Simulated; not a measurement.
The system is AsP.

```
CELL_PARAMETERS angstrom
1.84263 1.06384 3.32627
-1.84263 1.06384 3.32627
0.00000 -2.12769 3.32627
ATOMIC_POSITIONS crystal
As 0.77252 0.77252 0.77252
P 0.22748 0.22748 0.22748
```

The cell comes from a database or a generator and needn't be the stable form of this composition.

| Item | Value |
| --- | --- |
| Program | unnamed code |
| Task | single point |
| Functional | PBE |
| Potentials or basis | built-in PAW |
| Cutoff | 420 eV (not typed: the program's choice for these potentials) |
| k mesh | 9 × 9 × 9 |
| Occupations | fermi-dirac, width 0.05 eV |
| Spin | no spin polarisation |

On this cell: pressure -0.4 GPa; largest force 0.031 eV/Å; band gap on the k mesh none (metal or under the smearing width).

The same run follows on a disturbed copy (atoms moved at random, drawn with an rms of 0.05 Å):

```xyz
2
Lattice="1.8426 1.0638 3.3263 -1.8426 1.0638 3.3263 0.0000 -2.1277 3.3263" Properties=species:S:1:pos:R:3 pbc="T T T"
As    0.0003    0.0241    7.7378
P     0.0077   -0.0259    2.2883
```

Problem. What does the disturbed cell give?

Solution. The energy (extrapolated to zero smearing) moves by +2.9 meV/atom; pressure 0.0 GPa; largest force 0.242 eV/Å; band gap on the k mesh none (metal or under the smearing width).

Forces on the atoms (eV/Å):
```
As   0.027 -0.224 -0.087
P   -0.027  0.224  0.087
```

Stress tensor (GPa, compression positive):
```
-0.63 -0.01 -0.15
-0.01 -0.17  1.12
-0.15  1.12  0.71
```

Of two timed runs behind this (PBE single point; inputs of 2 atoms), the shorter needed 3.7 s of wall time and the longer 11 s, on 2 threads of Arm Neoverse V1. Launch command: `dft run input.yaml --threads 2 --pin off --max-ram 5120MiB --backend cpu --events-out ev --progress --plain --runs-dir out`. The hosts were shared, and the program was a development build.
